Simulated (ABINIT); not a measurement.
# GaP (P6_3mc) in ABINIT: settings compared, part 2 of 2

ABINIT 10.8.3 (patched build). The steps go on from the part before.

### Step 4. Band structure, LDA

The input, run.abi:

```
# Datasets: ground state, then fixed potential
ndtset 2

# Pseudopotentials
pp_dirpath "./"
pseudos "Ga.hgh, P.hgh"

# Structure
acell 3*1.0 Angstrom
rprim
     3.8417188846     0.0000000000     0.0000000000
    -1.9208594423     3.3270261483     0.0000000000
     0.0000000000     0.0000000000     6.3329327300
ntypat 2
znucl 31 15
natom 4
typat 1 1 2 2
xred
     0.3333333333     0.6666666667     0.0000544900
     0.6666666667     0.3333333333     0.5000544900
     0.3333333333     0.6666666667     0.3739455100
     0.6666666667     0.3333333333     0.8739455100

# Plane-wave basis
ecut 24.0

# Exchange and correlation
ixc 7

# Bands and occupations
occopt 3
tsmear 0.05 eV

# SCF cycle
nstep 100

# Output
iomode 3
prtwf 0
prteig 0
prtebands 0
prtden1 1
prtvha1 1
prtvclmb1 1
prtpot1 1
prtelf1 1

# Dataset 1
kptopt1 1
ngkpt1 8 8 4
nshiftk1 1
shiftk1 0.0 0.0 0.0
nband1 12
tolvrs1 1.0e-10

# Dataset 2: bands along G-M-K-G-A-L-H-A
iscf2 -2
getden2 1
nband2 16
nbdbuf2 2
tolwfr2 1.0e-12
kptopt2 -7
ndivsm2 8
prteig2 1
kptbounds2
     0.0000000000     0.0000000000     0.0000000000
     0.5000000000     0.0000000000     0.0000000000
     0.3333333333     0.3333333333     0.0000000000
     0.0000000000     0.0000000000     0.0000000000
     0.0000000000     0.0000000000     0.5000000000
     0.5000000000     0.0000000000     0.5000000000
     0.3333333333     0.3333333333     0.5000000000
     0.0000000000     0.0000000000     0.5000000000
```

Potentials or basis: HGH LDA.

Started as:

```
$ abinit run.abi > log 2>&1
```

run.abo:

```text
.Version 10.8.3 of ABINIT
 DATASET    1 : space group P6_3 m c (#186); Bravais hP (primitive hexag.)
================================================================================
 Values of the parameters that define the memory need for DATASET  1.
     intxc =       0    ionmov =       0      iscf =       7    lmnmax =       6
     lnmax =       6     mgfft =      54  mpssoang =       3    mqgrid =    3001
     natom =       4  nloc_mem =       1    nspden =       1   nspinor =       1
    nsppol =       1      nsym =      12    n1xccc =       0    ntypat =       2
    occopt =       3   xclevel =       1
       mpw =        3090          nfft =       69984          nkpt =          30
================================================================================
================================================================================

 DATASET    2 : space group P6_3 m c (#186); Bravais hP (primitive hexag.)
================================================================================
 Values of the parameters that define the memory need for DATASET  2.
     intxc =       0    ionmov =       0      iscf =      -2    lmnmax =       6
     lnmax =       6     mgfft =      54  mpssoang =       3    mqgrid =    3001
     natom =       4  nloc_mem =       1    nspden =       1   nspinor =       1
    nsppol =       1      nsym =      12    n1xccc =       0    ntypat =       2
    occopt =       3   xclevel =       1
       mpw =        3114          nfft =       69984          nkpt =          93
================================================================================
================================================================================

--------------------------------------------------------------------------------
------------- Echo of variables that govern the present computation ------------
--------------------------------------------------------------------------------
 -outvars: echo values of preprocessed input variables --------
            acell      1.8897261259E+00  1.8897261259E+00  1.8897261259E+00 Bohr
              amu      6.97230000E+01  3.09737620E+01
[... 919 lines left out ...]
 kpt#   3, nband= 16, wtk=  1.00000, kpt=  0.0667  0.0000  0.0000 (reduced coord)
  -0.28741   -0.21717   -0.07554    0.10959    0.12238    0.15293    0.16219    0.16887
   0.23426    0.24970    0.30255    0.30989    0.32501    0.37372    0.38178    0.44595
 kpt#   4, nband= 16, wtk=  1.00000, kpt=  0.1000  0.0000  0.0000 (reduced coord)
  -0.28522   -0.21528   -0.07428    0.09423    0.11830    0.13659    0.15941    0.16614
   0.24530    0.25923    0.30195    0.31497    0.33017    0.37401    0.38977    0.43242
 kpt#   5, nband= 16, wtk=  1.00000, kpt=  0.1333  0.0000  0.0000 (reduced coord)
  -0.28219   -0.21270   -0.07268    0.07761    0.11327    0.11866    0.15551    0.16255
   0.25195    0.26802    0.30622    0.32125    0.33421    0.37837    0.40035    0.41886
 kpt#   6, nband= 16, wtk=  1.00000, kpt=  0.1667  0.0000  0.0000 (reduced coord)
  -0.27832   -0.20947   -0.07091    0.06105    0.10014    0.10770    0.15043    0.15835
[... 248 lines left out ...]
  -0.25659   -0.25659    0.01927    0.01927    0.10975    0.10975    0.13332    0.13332
   0.28097    0.28097    0.31956    0.31956    0.35845    0.35845    0.39356    0.39356
 kpt#  90, nband= 16, wtk=  1.00000, kpt=  0.0556  0.0556  0.5000 (reduced coord)
  -0.25929   -0.25929    0.02100    0.02100    0.12161    0.12161    0.13866    0.13866
   0.27126    0.27126    0.32385    0.32385    0.34765    0.34765    0.39715    0.39715
 kpt#  91, nband= 16, wtk=  1.00000, kpt=  0.0370  0.0370  0.5000 (reduced coord)
  -0.26124   -0.26124    0.02182    0.02182    0.13318    0.13318    0.14250    0.14250
   0.26084    0.26084    0.32864    0.32864    0.33991    0.33991    0.39894    0.39894
 kpt#  92, nband= 16, wtk=  1.00000, kpt=  0.0185  0.0185  0.5000 (reduced coord)
  -0.26241   -0.26241    0.02216    0.02216    0.14210    0.14210    0.14480    0.14480
   0.25236    0.25236    0.33249    0.33249    0.33544    0.33544    0.39920    0.39920
 kpt#  93, nband= 16, wtk=  1.00000, kpt=  0.0000  0.0000  0.5000 (reduced coord)
  -0.26280   -0.26280    0.02224    0.02224    0.14557    0.14557    0.14557    0.14557
   0.24899    0.24899    0.33399    0.33399    0.33399    0.33399    0.39907    0.39907

== END DATASET(S) ==============================================================
================================================================================

 -outvars: echo values of variables after computation  --------
            acell      1.8897261259E+00  1.8897261259E+00  1.8897261259E+00 Bohr
           etotal1    -1.7833301556E+01
            fcart1    -0.0000000000E+00 -0.0000000000E+00 -5.2354013154E-04
                      -0.0000000000E+00 -0.0000000000E+00 -5.2354013154E-04
                      -0.0000000000E+00 -0.0000000000E+00  5.2354013154E-04
                      -0.0000000000E+00 -0.0000000000E+00  5.2354013154E-04
            rprim      3.8417188846E+00  0.0000000000E+00  0.0000000000E+00
                      -1.9208594423E+00  3.3270261483E+00  0.0000000000E+00
                       0.0000000000E+00  0.0000000000E+00  6.3329327300E+00
           strten1     1.9891253481E-04  1.9891253479E-04  1.9688471029E-04
                       0.0000000000E+00  0.0000000000E+00  0.0000000000E+00
           xangst     -4.9342428020E-17  2.2180174322E+00  3.4508150446E-04
                       1.9208594423E+00  1.1090087161E+00  3.1668114465E+00
                      -4.9342428020E-17  2.2180174322E+00  2.3681717595E+00
                       1.9208594423E+00  1.1090087161E+00  5.5346381245E+00
             xred      3.3333333333E-01  6.6666666667E-01  5.4490000000E-05
                       6.6666666667E-01  3.3333333333E-01  5.0005449000E-01
                       3.3333333333E-01  6.6666666667E-01  3.7394551000E-01
                       6.6666666667E-01  3.3333333333E-01  8.7394551000E-01
 Calculation completed.
```

Results:

* Free energy: -485.2689 eV
* Pressure: -5.8 GPa
* Largest force: 0.027 eV/Å
* Band gap on the k mesh: 1.32 eV, direct
* Band gap along the path: 1.32 eV, direct
* Valence electrons inside the program's atomic spheres: Ga 1.13; P 2.78

Forces in eV/Å, atoms in the order of the input:
```
Ga   0.000  0.000 -0.027
Ga   0.000  0.000 -0.027
P    0.000  0.000  0.027
P    0.000  0.000  0.027
```

Levels at the corners of the path, in eV from the valence-band top:
| point | band 4 | band 5 | band 6 | band 7 | band 8 | band 9 | band 10 | band 11 | band 12 | band 13 |
| --- | --- | --- | --- | --- | --- | --- | --- | --- | --- | --- |
| Γ | -1.23 | -1.23 | -0.19 | 0.00 | 0.00 | 1.32 | 1.80 | 3.66 | 3.66 | 4.05 |
| M | -5.69 | -4.18 | -2.71 | -2.47 | -1.19 | 1.46 | 2.86 | 3.76 | 4.64 | 5.83 |
| K | -6.14 | -4.67 | -3.11 | -3.11 | -2.86 | 2.15 | 5.06 | 5.06 | 6.69 | 6.91 |
| Γ | -1.23 | -1.23 | -0.19 | 0.00 | 0.00 | 1.32 | 1.80 | 3.66 | 3.66 | 4.05 |
| A | -4.05 | -0.70 | -0.70 | -0.70 | -0.70 | 2.12 | 2.12 | 4.43 | 4.43 | 4.43 |
| L | -6.72 | -2.16 | -2.16 | -2.08 | -2.08 | 1.63 | 1.63 | 3.01 | 3.01 | 6.96 |
| H | -6.70 | -3.95 | -3.95 | -1.71 | -1.71 | 2.44 | 2.44 | 4.77 | 4.77 | 6.42 |
| A | -4.05 | -0.70 | -0.70 | -0.70 | -0.70 | 2.12 | 2.12 | 4.43 | 4.43 | 4.43 |

Caveat: HGH potentials are hard and often keep d shells in the core, so these values are rough. LDA gaps usually lie below the measured ones, often by a third to a half.
